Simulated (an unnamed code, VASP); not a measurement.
**Two plane-wave programs on SnS2**

Contents of INCAR:

```
PREC = Accurate
ENCUT = 520
EDIFF = 1E-6
ISMEAR = 0
SIGMA = 0.1
LREAL = F
LASPH = T
NELM = 100
ALGO = Fast
ISIF = 2
LWAVE = F
LCHARG = F
LDIPOL = T
IDIPOL = 3
DIPOL = 0.5 0.5 0.500
GGA = PE
IVDW = 12
NBANDS = 20
```

File KPOINTS:

```
regular mesh
0
Gamma
  6 6 1
```

The input POSCAR:

```
SnS2
1.0
    3.6686004725      0.0000000000      0.0000000000
   -1.8343002362      3.1771012055      0.0000000000
    0.0000000000      0.0000000000     31.9155374577
S Sn
2 1
Direct
    0.0000000000      0.0000000000      0.4536625580
    0.6666666667      0.3333333333      0.5463374420
    0.3333333333      0.6666666667      0.5000434188
```

Input for the unnamed code:

```yaml
crystal:
  lattice:
    - [3.6686004725, 0.0, 0.0]
    - [-1.8343002362, 3.1771012055, 0.0]
    - [0.0, 0.0, 31.9155374577]
  atoms:
    - { symbol: S, position: [0.0, 0.0, 0.453662558] }
    - { symbol: Sn, position: [0.3333333333, 0.6666666667, 0.5000434188] }
    - { symbol: S, position: [0.6666666667, 0.3333333333, 0.546337442] }
  periodic: [true, true, false]
basis:
  ecutwfc: 420
kpoints:
  mp_grid: { grid: [6, 6, 1] }
hamiltonian:
  xc: pbe
  dispersion: d3bj
scf:
  occupations: { method: gaussian, width: 0.1 }
output:
  forces: true
  stress: true
  eigenvalues: true
```

Alike in both runs: task single point; functional PBE; dispersion D3(BJ); k mesh 6 × 6 × 1; occupations gaussian, width 0.1 eV; no spin polarisation.

```csv
,VASP,unnamed code
version,VASP 6.6.1,unnamed code
potentials or method,"VASP PAW PBE potentials, release 64 (S, Sn_d)","scalar-relativistic, plane waves, PAW"
plane-wave cutoff (eV),520,420
valence electrons in the cell,26,26
```

VASP gave:

```
gap on the k mesh at the Fermi level (eV) : 1.59
least direct gap on the mesh (eV)         : 1.84
rms of the force components (eV/Å)        : 0.018
```

Which values does the unnamed code return?

gap on the k mesh at the Fermi level (eV): 1.59; least direct gap on the mesh (eV): 1.84; rms of the force components (eV/Å): 0.020.

Caveats: spin-orbit coupling is left out, which moves the levels of the heavy elements.
